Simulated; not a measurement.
# MnAu: band structure with r2SCAN

Crystal: MnAu.

```xyz
2
Lattice="3.2078 0.0000 0.0000 0.0000 3.2078 0.0000 0.0000 0.0000 3.2078" Properties=species:S:1:pos:R:3 pbc="T T T"
Au    0.0000    0.0000    0.0000
Mn    1.6039    1.6039    1.6039
```

The cell comes from a database or a generator and needn't be the stable form of this composition.

* Program: an electronic-structure code
* Task: band structure
* Functional: r2SCAN
* Potentials or basis: built-in PAW
* Cutoff: 500 eV (not typed: the program's choice for these potentials)
* k mesh: 8 × 8 × 8
* Occupations: fermi-dirac, width 0.05 eV
* Spin: collinear spin, ferromagnetic start
* Starting moments: [0.0, 4.0] μB
* Path: [["G", "X", "M", "G", "R", "X"], ["M", "R"]]
* Points for each segment of the path: 14

| Quantity | Value |
| --- | --- |
| Pressure | 0.5 GPa |
| Band gap on the k mesh | none (metal or under the smearing width) |
| Net moment | 4.30 μB per cell |
| Absolute moment | 4.54 μB per cell |
| Site moments | Au +0.07; Mn +4.18 μB |

Levels at the corners of the path, in eV from the Fermi level:
Spin up:
```tsv
point	band 16	band 17	band 18	band 19	band 20	band 21	band 22	band 23
Γ	-3.18	-2.28	-2.28	-2.28	6.27	6.27	6.27	11.81
X	-3.57	-3.57	-3.10	-2.50	-2.04	12.26	12.29	12.29
M	-2.88	-2.03	-2.03	-1.12	-1.12	2.13	4.99	13.17
Γ	-3.18	-2.28	-2.28	-2.28	6.27	6.27	6.27	11.81
R	-3.38	-2.85	-2.85	3.25	5.34	5.34	5.34	5.50
X	-3.57	-3.57	-3.10	-2.50	-2.04	12.26	12.29	12.29
M	-2.88	-2.03	-2.03	-1.12	-1.12	2.13	4.99	13.17
R	-3.38	-2.85	-2.85	3.25	5.34	5.34	5.34	5.50
```
Spin down:
```
point  band 12  band 13  band 14  band 15  band 16  band 17  band 18  band 19
    Γ    -4.32    -4.32    -4.32     1.46     1.46     2.54     2.54     2.54
    X    -4.94    -4.26    -4.07    -2.42     0.57     1.11     1.11     2.12
    M    -5.17    -3.32    -1.59    -0.89    -0.89     1.80     2.53     2.53
    Γ    -4.32    -4.32    -4.32     1.46     1.46     2.54     2.54     2.54
    R    -3.27    -3.27    -1.14    -1.14    -1.14     2.99     2.99     3.06
    X    -4.94    -4.26    -4.07    -2.42     0.57     1.11     1.11     2.12
    M    -5.17    -3.32    -1.59    -0.89    -0.89     1.80     2.53     2.53
    R    -3.27    -3.27    -1.14    -1.14    -1.14     2.99     2.99     3.06
```

Wall time 15 s on 2 threads of Intel(R) Xeon(R) Processor @ 2.50GHz (Skylake/Cascade Lake), with other jobs on the host, peak memory 0.44 GiB.

Caveat: the magnetic or orbital state may not be the lowest; spin-orbit coupling is left out, which moves the levels of the heavy elements; the PAW data sets come from PBE, with cores solved anew for the run's functional, which leaves a small shift of forces and pressure.
